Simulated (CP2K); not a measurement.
Crystal: TlF.

```
Tl F
1.0
     4.07416    0.00000    0.00000
     0.52241    4.04053    0.00000
    -2.29829   -2.02027    2.68983
Tl F
1 1
Direct
  0.00000 0.00000 0.00000
  0.50000 0.50000 0.00000
```

Base run:

```yaml
Program: CP2K 2026.2
Functional: r2SCAN
Potentials_or_basis: POTENTIAL_UZH Tl GTH-PBE-q13, F GTH-PBE-q7; TZVP-MOLOPT-PBE-GTH basis
Density_cutoff: 14966 eV
k_mesh: 10 × 10 × 10
Occupations: fermi-dirac, width 0.05 eV
Spin: no spin polarisation
```

Its results: band gap on the k mesh 2.41 eV, direct; pressure 0.2 GPa.

**Question.** After a change of settings the same cell gave: band gap on the k mesh 1.75 eV, direct; pressure -2.4 GPa. Which change was it?
A. functional from r2SCAN to optB88-vdW
B. functional from r2SCAN to OLYP
C. functional from r2SCAN to LDA
D. functional from r2SCAN to WC

**Answer.** C.

r2SCAN gives the wider gap, since meta-GGAs in the generalised Kohn-Sham scheme recover part of the derivative discontinuity.

Caveats: the potentials were made for another functional, which shifts forces and pressure; spin-orbit coupling is left out, which as a rule narrows the gap of such compounds by several tenths of an eV; the basis of atomic orbitals isn't converged, which shifts pressures, moduli and gaps.

Runs at the PBE level aren't shown here.

Cost: 6 timed runs behind this (inputs of 2 atoms) took 84 s to 2.9 min of wall time each (median 89 s), on one thread of Arm Neoverse V1. Among them: LDA single point, 84 s; WC single point, 87 s; optB88-vdW single point, 91 s; OLYP single point, 95 s; r2SCAN single point, 2.9 min. This isn't a like-for-like benchmark. The hosts were shared with other jobs, which can slow a run.
